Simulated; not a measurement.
**SiNi3 under changes of volume**

One of the cells (11.090 Å³/atom); the others are scaled copies at fixed shape and fractional positions:

```
Ni Si
1.0
     1.29280    0.74640    7.66199
    -1.29280    0.74640    7.66199
     0.00000   -1.49280    7.66199
Ni Si
3 1
Direct
  0.25473 0.25473 0.25473
  0.50000 0.50000 0.50000
  0.74527 0.74527 0.74527
  0.00000 0.00000 0.00000
```

The cell comes from a database or a generator and needn't be the stable form of this composition.

| Item | Value |
| --- | --- |
| Program | unnamed code |
| Functional | r2SCAN |
| Potentials or basis | all-electron LAPW, scalar-relativistic |
| Cutoff | 280 eV (chosen from the basis error) |
| Basis error allowed | 0.002 eV/atom |
| k mesh | 12 × 12 × 12 |
| Occupations | fermi-dirac, width 0.05 eV |
| Spin | collinear spin, ferromagnetic start |
| Starting moments | [1.0, 1.0, 1.0, 0.0] μB |

```csv
volume (Å³/atom),energy over the lowest point (meV/atom),pressure (GPa),moment (μB per cell),largest force (eV/Å)
10.425,10.77,8.6,1.12,0.206
10.647,2.22,3.7,1.17,0.137
10.868,0.00,-0.5,1.22,0.075
11.090,2.72,-3.8,1.31,0.007
11.312,?,?,?,?
11.534,21.84,-10.2,1.35,0.126
11.756,37.80,-13.0,1.37,0.185
```

Q: What does the run at 11.312 Å³/atom give?

A: Energy over the lowest point 9.99 meV/atom; pressure -7.1 GPa; moment 1.33 μB per cell; largest force 0.062 eV/Å.

Worked out: A Birch-Murnaghan fit of order 3 (a polynomial in V^(-2/3)) to the other rows has its minimum at 10.86 Å³/atom with B0 = V·E''(V) = 186 GPa and B' = 3.8 at fixed shape and positions, which overstates the stiffness. It gives 10.14 meV/atom at 11.312 Å³/atom, against the run's 9.99, and -dE/dV = -7.0 GPa, against -7.1. A parabola through the other rows of the moment, of slope 0.15 μB per Å³/atom there, gives 1.33 μB, against the run's 1.33.

Energies are extrapolated to zero smearing.

Timing: 7 timed runs behind this (r2SCAN single point; inputs of 4 atoms) took 1.9 to 11 min of wall time each (median 5.8 min), on 4 threads of Arm Neoverse V2. Launch command: `dft run input.yaml --threads 4 --pin off --max-ram 12288MiB --backend cpu --events-out ev --progress --plain --runs-dir out`. The hosts were shared, so the times are rough. The program was a development build.
